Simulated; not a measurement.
# Rigid cleavage in InGaAs$_{2}$

All numbers below come from DFT r2SCAN, scalar-relativistic, plane waves, PAW. The runs took a 500 eV cutoff, a Γ-centred 8×8×3 mesh and Gaussian smearing (0.03 eV). No spin polarisation. Energies are free energies at this smearing, counted from the undisturbed cell; pressure is positive in compression.

Zero of the scan (relaxed at this level; it needn't be the usual structure):

```
In Ga As
1.0
    -4.15328    0.00000    0.00000
     0.00000   -4.15328    0.00000
     0.00000    0.00000   11.84461
In Ga As
2 2 4
Direct
  0.00000 0.00000 0.06745
  0.00000 0.00000 0.56745
  0.50000 0.50000 0.81745
  0.50000 0.50000 0.31745
  0.50000 0.00000 0.20239
  0.50000 0.00000 0.70239
  0.00000 0.50000 0.93251
  0.00000 0.50000 0.43251
```

The cut lies on the cell's a–b face, a (0 0 1) plane (indices in the standard cell, whose axes needn't be the Cartesian ones shown) of area 17.25 Å², between layers 1.60 Å apart. Vector c is lengthened by d along the normal with the atoms' Cartesian places fixed: one unrelaxed cut a cell.

```tsv
d (Å)	energy (J/m²)	traction dE/dd (GPa)	gap on the mesh (eV)
0.00	0.00	0.0	0.30
0.50	0.55	19.0	0.00
1.00	1.58	18.7	0.00
2.00	2.76	5.9	0.00
3.00	3.06	1.3	0.00
6.00	3.16	0.0	0.00
```

Cost: 6 runs of about 11 core-minutes in all, on Intel Xeon Platinum 8488C (Sapphire Rapids) (shared hosts).